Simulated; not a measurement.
**InRh, one cell by several methods**

```xyz
2
Lattice="3.2097 0.0000 0.0000 0.0000 3.2097 0.0000 0.0000 0.0000 3.2097" Properties=species:S:1:pos:R:3 pbc="T T T"
In    0.0000    0.0000    0.0000
Rh    1.6048    1.6048    1.6048
```

Atom numbers follow the list: In1, Rh2.

Structure from Materials Project entry mp-899 (possibly hypothetical), not relaxed further.

Spin–orbit coupling is left out, though it moves levels of the heavy atoms by tenths of an eV or more.

All numbers are computed: DFT, r2SCAN, PAW with the program's default frozen-core files, scalar-relativistic; DFT, r2SCAN, all-electron LAPW, scalar-relativistic.

For PAW: a Γ-centred 11×11×11 k mesh, Fermi–Dirac smearing of 0.03 eV, cutoff 500 eV, no spin polarisation; the PAW files were made with PBE, and the program remakes their frozen cores for this functional. LAPW targets a basis error of 0.25 meV/atom. The runs share mesh, smearing and spin set-up. Plane-wave (PAW) pressures include the program's estimate of the Pulay term.

Stress and pressure are positive in compression.

Levels count from the Fermi level.

PAW results:

```
                      quantity     PAW
                pressure (GPa)   -0.89
highest filled level at Γ (eV)  -1.386
  lowest empty level at Γ (eV)   4.851
highest filled level at M (eV)  -0.591
  lowest empty level at M (eV)   3.010
highest filled level at R (eV)  -0.531
  lowest empty level at R (eV)   0.570
```

Task: What does LAPW (all electrons) give for the same quantities?

Result: 
```tsv
quantity	LAPW
pressure (GPa)	-0.80
highest filled level at Γ (eV)	-1.385
lowest empty level at Γ (eV)	4.849
highest filled level at M (eV)	-0.591
lowest empty level at M (eV)	3.013
highest filled level at R (eV)	-0.530
lowest empty level at R (eV)	0.572
```

Timing: of two timed runs behind this (inputs of 2 atoms), the shorter took 16 s of wall time and the longer 35 s, on one thread (processor not recorded). The program was a development build.
